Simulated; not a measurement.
Crystal: SiTe2.

```
CELL_PARAMETERS angstrom
3.80047 0.00000 0.00000
-1.90024 3.29130 0.00000
0.00000 0.00000 7.07909
ATOMIC_POSITIONS crystal
Te 0.66667 0.33333 0.22659
Te 0.33333 0.66667 0.77341
Si 0.00000 0.00000 0.00000
```

The cell comes from a database or a generator and needn't be the stable form of this composition.

```yaml
Program: an electronic-structure code
Task: single point
Functional: PBEsol
Potentials_or_basis: built-in PAW
Cutoff: "420 eV (not typed: the program's choice for these potentials)"
k_mesh: 8 × 8 × 4
Occupations: fermi-dirac, width 0.05 eV
Spin: no spin polarisation
```

On this cell: pressure -1.6 GPa; largest force 0.079 eV/Å; band gap on the k mesh none (metal or under the smearing width).

The same run follows on a disturbed copy (atoms moved at random, drawn with an rms of 0.05 Å):

```xyz
3
Lattice="3.8005 0.0000 0.0000 -1.9002 3.2913 0.0000 0.0000 0.0000 7.0791" Properties=species:S:1:pos:R:3 pbc="T T T"
Te    1.9510    1.1342    1.6249
Te   -0.0483    2.1727    5.4675
Si    0.0032    0.0154   -0.0032
```

Problem. What changes?

Solution. The energy (extrapolated to zero smearing) moves by +3.7 meV/atom; pressure -1.9 GPa; largest force 0.198 eV/Å; band gap on the k mesh none (metal or under the smearing width).

Forces on the atoms (eV/Å):
```
Te  -0.151 -0.076 -0.092
Te   0.163  0.112  0.005
Si  -0.012 -0.036  0.087
```

Stress tensor (GPa, compression positive):
```
-2.60 -0.38 -0.86
-0.38 -2.16 -0.51
-0.86 -0.51 -0.92
```

Caveats: the PAW data sets come from PBE, with cores solved anew for the run's functional, which leaves a small shift of forces and pressure; this functional lacks dispersion, which binds the layers, so the pressure and a relaxed spacing across them are unreliable (some runs).

Of two timed runs behind this (PBEsol single point; inputs of 3 atoms), the shorter needed 3.1 s of wall time and the longer 16 s, on one thread of Intel Xeon at 2.3 GHz. Launch command: `dft run input.yaml --threads 1 --pin off --max-ram 3584MiB --backend cpu --events-out ev --progress --plain --runs-dir out`. The hosts were shared, so the times are rough. The program was a development build.
